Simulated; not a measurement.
Run, Te2AuI

The input, for the program (plane waves, PAW):

```yaml
crystal:
  lattice:
    - [4.102362, 0.0, 0.0]
    - [0.0, 12.722784, 0.0]
    - [0.0, 0.0, 4.795192]
  atoms:
    - { symbol: Te, position: [0.5, 0.08158, 0.19745] }
    - { symbol: Te, position: [0.5, 0.41842, 0.19745] }
    - { symbol: Te, position: [0.5, 0.91842, 0.80255] }
    - { symbol: Te, position: [0.5, 0.58158, 0.80255] }
    - { symbol: Au, position: [0.0, 0.0, 0.5] }
    - { symbol: Au, position: [0.0, 0.5, 0.5] }
    - { symbol: I, position: [0.0, 0.25, 0.73103] }
    - { symbol: I, position: [0.0, 0.75, 0.26897] }
  symmetry: { tolerance: 0.0003 }
kpoints:
  mp_grid: { grid: [8, 3, 7], shift: [0, 0, 0] }
  band_path:
    path:
      - [0.0, 0.0, 0.0]
      - [0.0, -0.5, 0.0]
      - [-0.5, -0.5, 0.0]
      - [-0.5, 0.0, 0.0]
      - [0.0, 0.0, 0.0]
      - [0.0, 0.0, -0.5]
      - [0.0, -0.5, -0.5]
      - [-0.5, -0.5, -0.5]
      - [-0.5, 0.0, -0.5]
      - [0.0, 0.0, -0.5]
      - [0.0, -0.5, 0.0]
    npoints: 6
magnetization:
  spin_polarized: false
scf:
  occupations: { method: fermi_dirac }
  lower_state_search: "off"
  max_iter: 200
hamiltonian:
  pseudopotentials: { kind: paw }
  xc: r2scan
basis:
  ecutwfc: 500
  fft_grid_basis: typed
output:
  forces: true
  stress: true
  eigenvalues: true
  bader: true
  populations: true
  elf: true
  write_potential: true
  volumetric_format: npy
  dos:
    e_range: [-12, 8]
    de: 0.05
    projected: { site_lists: { Au: [Au], I: [I], Te: [Te] } }
checkpoint:
  read: saved_state
```

The run starts from an earlier solution of this cell. 

Parts of the output:

```
Free energy (F): -69363.3718 eV
Harris-Foulkes:  -69363.3718 eV  (|F-HF|=3.90e-9)
Internal energy: -69363.3376 eV  (E = F + TS)
E sigma→0 (E₀):  -69363.3547 eV
Entropy (-TS):   -0.0342 eV (-4.277 meV/atom)
Fermi energy:    9.4160 eV
--- Per-component energies (eV) ---
  E_band       = -2642.5841
  E_kinetic    = 2304.5176
  E_local      = -14754.7652  (includes V_loc(G=0)·N_el)
  E_nonlocal   = -1275.5039
  E_hartree    = 7750.5886
  E_xc         = -1136.7603
  E_vxc        = -1337.6569  (∫ρ·V_xc dr)
  E_paw        = -47882.3468  (= ΣΔE_a)
  E_vpaw       = -3166.2446  (= ΣTr[D̂ρ^β])
  E_aug_tail   = 0.0012  (compensation charges beyond the density's cutoff)
  E_vtau       = 85.8911  (kinetic-family band-sum trace: ∫τ·v_τ [+ j·A + Jᵃ·Aᵃ] dr)
  E_ewald      = -14370.0017
  E_core_change = 0.9329  (= ΣΔE_core)
  E_smearing   = -0.0342  (= −TS)
--- Forces (eV/Å), atoms counted from 1 ---
  atom   1  Te     0.0000    -0.1857    -0.0231
  atom   2  Te     0.0000     0.1857    -0.0231
  atom   3  Te     0.0000     0.1857     0.0231
  atom   4  Te     0.0000    -0.1857     0.0231
  atom   5  Au     0.0000     0.0000     0.0000
  atom   6  Au     0.0000     0.0000     0.0000
  atom   7  I      0.0000     0.0000     0.0127
  atom   8  I      0.0000     0.0000    -0.0127
--- Stress (GPa, compression-positive) ---
        0.0830       0.0000       0.0000
        0.0000       0.5245       0.0000
        0.0000       0.0000       0.2709
  P = ⅓ Tr σ = 0.2928 GPa (2.928 kbar)
--- Löwdin populations: 8 sites ---
  site symbol       q [e]
     0     Te     15.8521
     1     Te     15.8521
     2     Te     15.8521
     3     Te     15.8521
     4     Au     18.5393
     5     Au     18.5393
     6      I     17.4642
     7      I     17.4642
  spilling = 0.0043 (of n_electrons = 136.0000)
```

Absolute energies hang on the potentials; compare differences alone.

Origin: a database entry at a rescaled volume.

Time and hardware: the run behind this (8 atoms in its input) took 3.5 min of wall time on one thread (processor not recorded). The program was a development build.
